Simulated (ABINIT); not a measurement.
Crystal: GaAs.

```xyz
4
Lattice="3.9936 0.0000 0.0000 -1.9968 3.4586 0.0000 0.0000 0.0000 6.5861" Properties=species:S:1:pos:R:3 pbc="T T T"
As    1.9968    1.1529    5.7564
As    0.0000    2.3057    2.4633
Ga    1.9968    1.1529    3.2929
Ga    0.0000    2.3057    6.5860
```

Measurements of this composition are mostly on another form, of space group No. 216.

Base run:

```yaml
Program: ABINIT 10.8.3 (patched build)
Functional: PBEsol
Potentials_or_basis: JTH PAW PBE v2.0
Cutoff: 463 eV
k_mesh: 6 × 6 × 3
Occupations: fermi-dirac, width 0.05 eV
Spin: no spin polarisation
```

Its results: band gap on the k mesh 0.39 eV, direct; pressure -0.3 GPa; largest force 0.013 eV/Å.

Task: The run is repeated on the same cell with these changes: k mesh from 6 × 6 × 3 to 3 × 3 × 2. What comes out?

Result: Band gap on the k mesh 0.38 eV, direct; pressure 0.3 GPa; largest force 0.056 eV/Å.

Caveats: some runs use coarse meshes; the PAW data sets were made with another functional, which shifts forces and pressure a little.

Timing: of two timed runs behind this (PBEsol single point; inputs of 4 atoms), the shorter took 23 s of wall time and the longer 42 s, on one thread of Arm Neoverse V2. Launch command: `abinit run.abi > log 2>&1`. The hosts were shared with other jobs, which can slow a run.
